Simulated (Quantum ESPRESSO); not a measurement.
ZrCu under changes of volume

One of the cells (17.206 Å³/atom); the others are scaled copies at fixed shape and fractional positions:

```
Zr Cu
1.0
     3.25266    0.00000    0.00000
     0.00000    3.25266    0.00000
     0.00000    0.00000    3.25266
Zr Cu
1 1
Direct
  0.50000 0.50000 0.50000
  0.00000 0.00000 0.00000
```

The cell comes from a database or a generator and needn't be the stable form of this composition.

```yaml
Program: Quantum ESPRESSO 7.5
Functional: PBE
Potentials_or_basis: SSSP 1.3 efficiency PBE
Cutoff: 748 eV
Density_cutoff: 5987 eV
k_mesh: 8 × 8 × 8
Occupations: fermi-dirac, width 0.05 eV
Spin: no spin polarisation
```

```csv
volume (Å³/atom),energy over the lowest point (meV/atom),pressure (GPa)
16.174,41.93,10.8
16.518,22.11,7.5
16.862,8.93,4.6
17.206,1.76,1.9
17.550,0.00,-0.5
17.895,?,?
18.239,10.73,-4.6
```

Task: What does the run at 17.895 Å³/atom give?

Result: Energy over the lowest point 3.17 meV/atom; pressure -2.7 GPa.

Worked out: A Birch-Murnaghan fit of order 3 (a polynomial in V^(-2/3)) to the other rows has its minimum at 17.50 Å³/atom with B0 = V·E''(V) = 118 GPa and B' = 4.1. It gives 3.15 meV/atom at 17.895 Å³/atom, against the run's 3.17, and -dE/dV = -2.5 GPa, against -2.7.

Energies are extrapolated to zero smearing.

Time and hardware: 7 timed runs behind this (PBE single point; inputs of 2 atoms) needed 25 to 30 s of wall time each (median 28 s), on one thread of Arm Neoverse V1. Launch command: `OMP_NUM_THREADS=1 pw.x -in pw.in > pw.out`. The hosts were shared with other jobs.
